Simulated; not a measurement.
# WN2 (P-6m2): further runs

One crystal, WN2, is run at these levels: PBE; tasks: single point.

Program: an electronic-structure code. These are calculated values, not measurements. Logs are shortened: lines on timing, memory, paths and dates and some standing lists are left out, and cuts for length are marked.

### Step 1. The structure

It takes space group P-6m2 (No. 187, hexagonal). Conventional cell: a = 2.916 Å, b = 2.916 Å, c = 3.901 Å, α = 90.00°, β = 90.00°, γ = 120.00°. W (site symmetry -6m2) has 6 N at 2.09 Å as nearest neighbours. N (site symmetry 3m) has 1 N at 1.42 Å as nearest neighbours.

The cell comes from a database or a generator and needn't be the stable form of this composition.

### Step 2. Single point, PBE, 9.00 Å³/atom (volume scaled by 0.94)

input.yaml reads:

```yaml
crystal:
  lattice:
    - [2.8568764101, 0.0, 0.0]
    - [-1.428438205, 2.4741275465, 0.0]
    - [0.0, 0.0, 3.8214719205]
  atoms:
    - { symbol: W, position: [0.6666666667, 0.3333333333, 0.5] }
    - { symbol: "N", position: [0.0, 0.0, 0.18175096] }
    - { symbol: "N", position: [0.0, 0.0, 0.81824904] }
kpoints:
  mp_grid: { grid: [10, 10, 7] }
scf:
  occupations: { method: fermi_dirac, width: 0.05 }
hamiltonian:
  xc: pbe
  pseudopotentials: { kind: all_electron, lapw: { basis_error: 0.001 } }
output:
  forces: true
  stress: true
  eigenvalues: true
```

Potentials or basis: all-electron LAPW, scalar-relativistic.

Started as:

```
$ dft run input.yaml --threads 2 --pin off --max-ram 6144MiB --backend cpu --events-out ev --progress --plain --runs-dir out
```

Output:

```text
Warning: RAYON_NUM_THREADS=2 ignored (pool sized by the plan → 2); use --threads N
LAPW: plane waves up to 12.788 Å⁻¹, error target 1.0e-3 eV per atom; small_component_spin mean_spin; N in spheres of 0.695 Å, 7 of its electrons in bands, Dirac shells []; W in spheres of 1.016 Å, 46 of its electrons in bands, Dirac shells [] (how accurate: hamiltonian.pseudopotentials.lapw.basis_error, Limitations)
Engine: dft, x86_64-unknown-linux-gnu
Pseudopotentials: kind: all_electron
Pseudopotential: W, LAPW, valence charge 46, lapw/all_electron/scalar/gaussian/W, Koelling and Harmon's equation, gaussian nucleus
Pseudopotential: N, LAPW, valence charge 7, lapw/all_electron/scalar/gaussian/N, Koelling and Harmon's equation, gaussian nucleus
Functional definition: PBE
  parameter kappa = 0.804
  parameter beta = 0.06672455060314922
  exchange = pbe_x(kappa = kappa, mu = beta*pi^2/3)
  correlation = pbe_c(beta = beta)
Crystal: 3 atoms, lattice volume = 27.011 Å³
Basis set: ecut = 623.0738157617712 eV, 945 PW (Γ), exchange–correlation at level 2
Bands: 36, of which v1, the nominal top of the filled ones, is band 30 counted from 1 (29 counted from 0)
Symmetry: 12 space group operations
Space group: P-6m2 (ITA 187), of the structure as read, at distance tolerance 3.0e-5 Å
k-points: 56 of 700 (time reversal used)
Non-local potential: W, projectors of the file, none
Non-local potential: N, projectors of the file, none
Initial density: superposition of atomic densities (chi_scale 0.1, normalization cell, long waves kept (reshape's long-wave potential 0.00 eV rms))
Initial wavefunctions: plane waves of lowest kinetic energy (no species holds an atomic orbital)
Functional: x = pbe(κ = 0.804, μ = 0.2195149727645171), c = pbe(β = 0.06672455060314922)
iter 1 solved again at ethr=9.81e-3 eV; its pass at ethr=1.00e-1 eV (dr2=5.89e0 eV) is discarded
SCF iter   1: F=—  HF=-442184.847313 eV  |F-HF|=—  |Δ(HF+E_count)|=         —  Δρ=1.48e-1  dr2=5.89e0  ethr=9.81e-3  ⟨swp⟩=2.0  Hψ=13240  notcnv=0
preconditioner: auto → Resta (q_TF=auto, 3.116 Å⁻¹)  ε∞=3.6  [insulator: Δε(μ)=1.627 eV  Ē_g=26.644 eV  σ=0.050 eV  W_gap=1.00  n_scr=20 (ndim 8)  ℏωp=42.9 eV  f_vac=0.008  D(μ)=0.00/eV (n_scr^D=0)  ε∞_Penn≈3.6]
iter 2 solved again at ethr=8.03e-4 eV; its pass at ethr=9.81e-3 eV (dr2=4.82e-1 eV) is discarded
SCF iter   2: F=—  HF=-442183.234716 eV  |F-HF|=—  |Δ(HF+E_count)|=    1.61e0  Δρ=4.10e-2  dr2=4.81e-1  ethr=8.03e-4  ⟨swp⟩=2.0  Hψ=10352  notcnv=0
SCF iter   3: F=—  HF=-442183.133947 eV  |F-HF|=—  |Δ(HF+E_count)|=   1.01e-1  Δρ=2.95e-2  dr2=1.95e-1  ethr=8.02e-4  ⟨swp⟩=2.8  Hψ=5834  notcnv=0
SCF iter   4: F=—  HF=-442183.122252 eV  |F-HF|=—  |Δ(HF+E_count)|=         —  Δρ=8.24e-3  dr2=2.01e-2  ethr=3.26e-4  ⟨swp⟩=3.0  Hψ=5941  notcnv=0
the basis was enlarged: its passes take 241.2 KiB over the memory plan, 2 of 2 planned eigensolver slots
SCF iter   5: F=—  HF=-442183.103720 eV  |F-HF|=—  |Δ(HF+E_count)|=   1.85e-2  Δρ=3.20e-3  dr2=2.40e-3  ethr=3.36e-5  ⟨swp⟩=3.0  Hψ=6088  notcnv=0
SCF iter   6: F=—  HF=-442183.104860 eV  |F-HF|=—  |Δ(HF+E_count)|=   1.14e-3  Δρ=8.81e-4  dr2=1.72e-4  ethr=4.00e-6  ⟨swp⟩=3.0  Hψ=5770  notcnv=0
SCF iter   7: F=—  HF=-442183.105075 eV  |F-HF|=—  |Δ(HF+E_count)|=   2.14e-4  Δρ=2.64e-4  dr2=1.36e-5  ethr=2.86e-7  ⟨swp⟩=3.0  Hψ=5742  notcnv=0
SCF iter   8: F=—  HF=-442183.105100 eV  |F-HF|=—  |Δ(HF+E_count)|=   2.57e-5  Δρ=4.52e-5  dr2=3.55e-7  ethr=2.26e-8  ⟨swp⟩=3.0  Hψ=5813  notcnv=0
SCF iter   9: F=-442183.105101 eV  HF=-442183.105101 eV  |F-HF|=2.53e-8  |Δ(HF+E_count)|=   7.92e-7  Δρ=1.19e-5  dr2=4.65e-8  ethr=5.91e-10  ⟨swp⟩=3.0  Hψ=5807  notcnv=0
SCF 1 converged in 9 iterations: F = -442183.105101 eV  dr2 = 4.65e-8
SCF converged after 9 iterations
Free energy (F): -442183.105101 eV
Harris-Foulkes:  -442183.105101 eV  (|F-HF|=2.53e-8)
Internal energy: -442183.105101 eV  (E = F + TS)
E sigma→0 (E₀):  -442183.105101 eV
Fermi energy:    23.594811 eV
--- Per-component energies (eV) ---
  E_band       = -7026.915865
  E_kinetic    = 494871.871535
  E_xc         = -9211.048276
  E_electrostatic = -927843.928360  (all electrons and nuclei)
  E_smearing   = -0.000000  (= −TS)
  E_closure    = 0.000000  (closes the sum)
  E_atoms      = -442154.273653  (free atoms, spherical and without spin; not in F)
  Σ components = -442183.105101   (vs F -442183.105101, Δ=0.00e0)
  Basis errors (estimates in eV, not in F): energy 5.3e-4 per atom: plane waves 4.9e-4 (3.0e-4 summed), levels above the bands 1.3e-79, relativity 6.4e-8, radial functions 4.5e-5, core shells 1.8e-10; eigenvalues (radial functions only) 1.9e-6; not estimated: angular momenta, meshes, grids; target (lapw.basis_error) 1.0e-3; muffin-tin radii N 0.695 Å, W 1.016 Å
--- Forces (eV/Å), atoms counted from 1 ---
  atom   1  W      0.00000000     0.00000000     0.00000000
  atom   2  N      0.00000000     0.00000000    -0.33129864
  atom   3  N     -0.00000000     0.00000000     0.33129864
  max |Σ_I F_I| component: 1.27e-16 eV/Å
--- Stress (GPa, compression-positive) ---
       27.076221       0.000000      -0.000000
        0.000000      27.076221       0.000000
       -0.000000       0.000000      35.979775
  P = ⅓ Tr σ = 30.0441 GPa (300.441 kbar)
--- Band table (eV; the first three rows and the last of 56) ---
  k-point 0: bands = ["-541.4663", "-395.5060", "-395.5060", "-395.4491", "-355.2007", "-355.1990", "-210.5732", "-210.5732", "-210.5516", "-210.5516", "-210.4882", "-51.6261", "-15.9598", "-15.6301", "-15.6301", "-5.8107", "-5.7705", "-5.7705", "-5.7476", "-5.6957", "-5.6957", "-5.6894", "1.6318", "10.9857", "11.2352", "16.5207", "16.5207", "20.7611", "20.7611", "21.7533", "24.4442", "24.4442", "26.6988", "27.5859", "27.5859", "32.0126"]
  k-point 1: bands = ["-541.4663", "-395.5060", "-395.5060", "-395.4491", "-355.2007", "-355.1990", "-210.5732", "-210.5732", "-210.5516", "-210.5516", "-210.4882", "-51.6260", "-15.9700", "-15.6297", "-15.6297", "-5.8105", "-5.7706", "-5.7706", "-5.7476", "-5.6955", "-5.6955", "-5.6896", "1.7994", "9.3169", "13.0426", "16.6384", "16.6384", "20.2937", "20.2937", "21.5878", "24.8798", "24.8798", "26.7897", "27.5274", "27.5274", "31.5854"]
  k-point 2: bands = ["-541.4663", "-395.5060", "-395.5060", "-395.4491", "-355.2007", "-355.1990", "-210.5732", "-210.5732", "-210.5516", "-210.5516", "-210.4882", "-51.6258", "-15.9929", "-15.6288", "-15.6288", "-5.8102", "-5.7708", "-5.7708", "-5.7476", "-5.6953", "-5.6953", "-5.6901", "2.2384", "7.7912", "15.0008", "16.9816", "16.9816", "19.3804", "19.3804", "20.9353", "25.4949", "25.4949", "27.1960", "27.5978", "27.5978", "30.7346"]
  k-point 55: bands = ["-541.4663", "-395.5060", "-395.5060", "-395.4491", "-355.2007", "-355.1990", "-210.5732", "-210.5732", "-210.5516", "-210.5516", "-210.4882", "-51.5390", "-16.4653", "-16.2238", "-15.7570", "-5.7910", "-5.7727", "-5.7664", "-5.7588", "-5.7097", "-5.7064", "-5.6720", "3.1497", "9.2147", "13.7048", "15.0789", "16.3863", "18.5863", "19.8716", "22.7286", "24.5264", "25.7859", "27.9193", "29.0612", "32.4817", "34.4937"]
```

It took 25 s on 2 threads of Intel Xeon Platinum 8375C at 2.90GHz (Ice Lake), shared host; peak memory 0.5 GiB.

What came out:

```
Free energy            : -442183.1051 eV
Pressure               : 30.0 GPa
Largest force          : 0.331 eV/Å
Band gap on the k mesh : 1.72 eV, indirect (least direct gap 1.80 eV)
```

Caveat: spin-orbit coupling is left out, which moves the levels of the heavy elements; an odd mesh through Γ misses points on the zone boundary, where band edges often lie.

### Step 3. Single point, PBE, 9.20 Å³/atom (volume scaled by 0.96)

input.yaml, as its differences from that of step 2:

```diff
@@ -2,5 +2,5 @@
   lattice:
-    - [2.8568764101, 0.0, 0.0]
-    - [-1.428438205, 2.4741275465, 0.0]
-    - [0.0, 0.0, 3.8214719205]
+    - [2.8769959209, 0.0, 0.0]
+    - [-1.4384979604, 2.491551554, 0.0]
+    - [0.0, 0.0, 3.8483845813]
   atoms:
```

Potentials or basis: all-electron LAPW, scalar-relativistic.

Started as:

```
$ dft run input.yaml --threads 2 --pin off --max-ram 6144MiB --backend cpu --events-out ev --progress --plain --runs-dir out
```

Run time: 26 s. Hardware: 2 threads of Intel Xeon Platinum 8375C at 2.90GHz (Ice Lake), shared host; peak memory 0.5 GiB.

The run converged. Its results:

```yaml
Free_energy: -442183.1949 eV
Pressure: 20.2 GPa
Largest_force: 0.231 eV/Å
Band_gap_on_the_k_mesh: 1.68 eV, indirect (least direct gap 1.72 eV)
```

Caveat: spin-orbit coupling is left out, which moves the levels of the heavy elements; an odd mesh through Γ misses points on the zone boundary, where band edges often lie.

### Step 4. Single point, PBE, 9.39 Å³/atom (volume scaled by 0.98)

input.yaml, as its differences from that of step 3:

```diff
@@ -2,5 +2,5 @@
   lattice:
-    - [2.8769959209, 0.0, 0.0]
-    - [-1.4384979604, 2.491551554, 0.0]
-    - [0.0, 0.0, 3.8483845813]
+    - [2.8968378991, 0.0, 0.0]
+    - [-1.4484189495, 2.5087352112, 0.0]
+    - [0.0, 0.0, 3.8749260033]
   atoms:
```

Started as:

```
$ dft run input.yaml --threads 2 --pin off --max-ram 6144MiB --backend cpu --events-out ev --progress --plain --runs-dir out
```

Run time: 26 s. Hardware: 2 threads of Intel Xeon Platinum 8375C at 2.90GHz (Ice Lake), shared host; peak memory 0.51 GiB.

Results (log left out):

- Free energy: -442183.2512 eV
- Pressure: 11.3 GPa
- Largest force: 0.139 eV/Å
- Band gap on the k mesh: 1.65 eV, direct

Caveat: spin-orbit coupling is left out, which moves the levels of the heavy elements; an odd mesh through Γ misses points on the zone boundary, where band edges often lie.

### Step 5. Single point, PBE, 9.58 Å³/atom

input.yaml, as its differences from that of step 4:

```diff
@@ -2,5 +2,5 @@
   lattice:
-    - [2.8968378991, 0.0, 0.0]
-    - [-1.4484189495, 2.5087352112, 0.0]
-    - [0.0, 0.0, 3.8749260033]
+    - [2.9164117219, 0.0, 0.0]
+    - [-1.4582058609, 2.525686639, 0.0]
+    - [0.0, 0.0, 3.90110873]
   atoms:
```

Started as:

```
$ dft run input.yaml --threads 2 --pin off --max-ram 6144MiB --backend cpu --events-out ev --progress --plain --runs-dir out
```

Run time: 26 s. Hardware: 2 threads of Intel Xeon Platinum 8375C at 2.90GHz (Ice Lake), shared host; peak memory 0.5 GiB.

Results (log left out):

```
Free energy            : -442183.2773 eV
Pressure               : 3.4 GPa
Largest force          : 0.054 eV/Å
Band gap on the k mesh : 1.57 eV, direct
```

Caveat: spin-orbit coupling is left out, which moves the levels of the heavy elements; an odd mesh through Γ misses points on the zone boundary, where band edges often lie.

### Step 6. Single point, PBE, 9.77 Å³/atom (volume scaled by 1.02)

input.yaml, as its differences from that of step 5:

```diff
@@ -2,5 +2,5 @@
   lattice:
-    - [2.9164117219, 0.0, 0.0]
-    - [-1.4582058609, 2.525686639, 0.0]
-    - [0.0, 0.0, 3.90110873]
+    - [2.9357262697, 0.0, 0.0]
+    - [-1.4678631348, 2.542413528, 0.0]
+    - [0.0, 0.0, 3.9269446401]
   atoms:
```

Potentials or basis: all-electron LAPW, scalar-relativistic.

Started as:

```
$ dft run input.yaml --threads 2 --pin off --max-ram 6144MiB --backend cpu --events-out ev --progress --plain --runs-dir out
```

Wall time 27 s (2 threads of Intel Xeon Platinum 8375C at 2.90GHz (Ice Lake), shared host); peak memory 0.51 GiB.

It converged, with:

- Free energy: -442183.2765 eV
- Pressure: -3.8 GPa
- Largest force: 0.025 eV/Å
- Band gap on the k mesh: 1.50 eV, direct

Caveat: spin-orbit coupling is left out, which moves the levels of the heavy elements; an odd mesh through Γ misses points on the zone boundary, where band edges often lie.

### Step 7. Single point, PBE, 9.96 Å³/atom (volume scaled by 1.04)

input.yaml, as its differences from that of step 6:

```diff
@@ -2,5 +2,5 @@
   lattice:
-    - [2.9357262697, 0.0, 0.0]
-    - [-1.4678631348, 2.542413528, 0.0]
-    - [0.0, 0.0, 3.9269446401]
+    - [2.9547899615, 0.0, 0.0]
+    - [-1.4773949807, 2.5589231694, 0.0]
+    - [0.0, 0.0, 3.9524449951]
   atoms:
```

Started as:

```
$ dft run input.yaml --threads 2 --pin off --max-ram 6144MiB --backend cpu --events-out ev --progress --plain --runs-dir out
```

Run time: 29 s. Hardware: 2 threads of Intel Xeon Platinum 8375C at 2.90GHz (Ice Lake), shared host; peak memory 0.51 GiB.

The run converged. Its results:

```yaml
Free_energy: -442183.2513 eV
Pressure: -10.2 GPa
Largest_force: 0.099 eV/Å
Band_gap_on_the_k_mesh: 1.43 eV, direct
```

Caveat: spin-orbit coupling is left out, which moves the levels of the heavy elements; an odd mesh through Γ misses points on the zone boundary, where band edges often lie.

### Step 8. Single point, PBE, 10.15 Å³/atom (volume scaled by 1.06)

input.yaml, as its differences from that of step 7:

```diff
@@ -2,5 +2,5 @@
   lattice:
-    - [2.9547899615, 0.0, 0.0]
-    - [-1.4773949807, 2.5589231694, 0.0]
-    - [0.0, 0.0, 3.9524449951]
+    - [2.9736107871, 0.0, 0.0]
+    - [-1.4868053935, 2.5752224825, 0.0]
+    - [0.0, 0.0, 3.9776204828]
   atoms:
```

Started as:

```
$ dft run input.yaml --threads 2 --pin off --max-ram 6144MiB --backend cpu --events-out ev --progress --plain --runs-dir out
```

It took 28 s on 2 threads of Intel Xeon Platinum 8375C at 2.90GHz (Ice Lake), shared host; peak memory 0.51 GiB.

The run converged. Its results:

```
Free energy            : -442183.2043 eV
Pressure               : -15.9 GPa
Largest force          : 0.166 eV/Å
Band gap on the k mesh : 1.37 eV, direct
```

Caveat: spin-orbit coupling is left out, which moves the levels of the heavy elements; an odd mesh through Γ misses points on the zone boundary, where band edges often lie.
